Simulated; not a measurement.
## YB2: frozen-core PAW against all-electron methods

```
CELL_PARAMETERS angstrom
3.31518 0.00000 0.00000
-1.65759 2.87103 0.00000
0.00000 0.00000 3.85928
ATOMIC_POSITIONS crystal
Y 0.00000 0.00000 0.00000
B 0.33333 0.66667 0.50000
B 0.66667 0.33333 0.50000
```

Atoms are numbered in the order listed.

Conventional cell: a = 3.315 Å, b = 3.315 Å, c = 3.859 Å, α = 90.00°, β = 90.00°, γ = 120.00°. Y (atom 1) has 12 B at 2.72 Å as nearest neighbours. B (atom 2) has 3 B at 1.91 Å as nearest neighbours.

The cell comes from COD entry 1510853, which wasn't checked; take it as a given geometry. The listed cell was then made from it by scaling, straining or moving an atom.

Spin polarisation is left out, and whether a magnetic state lies lower isn't shown here.

All numbers are computed: DFT, PBEsol, PAW with the program's default frozen-core files, scalar-relativistic; DFT, PBEsol, all-electron LAPW, scalar-relativistic.

For PAW: a Γ-centred 11×11×9 k mesh, Fermi–Dirac smearing of 0.03 eV, cutoff 420 eV, no spin polarisation; the PAW files were made with PBE, and the program remakes their frozen cores for this functional. LAPW targets a basis error of 1 meV/atom. The runs share mesh, smearing and spin set-up. Plane-wave (PAW) pressures include the program's estimate of the Pulay term.

Stress and pressure are positive in compression.

The change that made this cell: volume scaled by 1.01.

PAW results:

```
       quantity    PAW
 pressure (GPa)  -5.57
stress xx (GPa)  -5.80
stress zz (GPa)  -5.11
```

(1) What does full-potential LAPW give for the same quantities?

Results:

(1) 
```json
{"quantity": "pressure (GPa)", "LAPW": "-5.58"}
{"quantity": "stress xx (GPa)", "LAPW": "-5.82"}
{"quantity": "stress zz (GPa)", "LAPW": "-5.10"}
```

Timing: of two timed runs behind this (inputs of 3 atoms), the shorter needed 3.5 s of wall time and the longer 20 s, on one thread of Arm Neoverse V1. Launch command: `dft run input.yaml --threads 1 --pin off --max-ram 4096MiB --backend cpu --events-out ev --progress --plain --runs-dir out`. The hosts were shared with other jobs. The program was a development build.
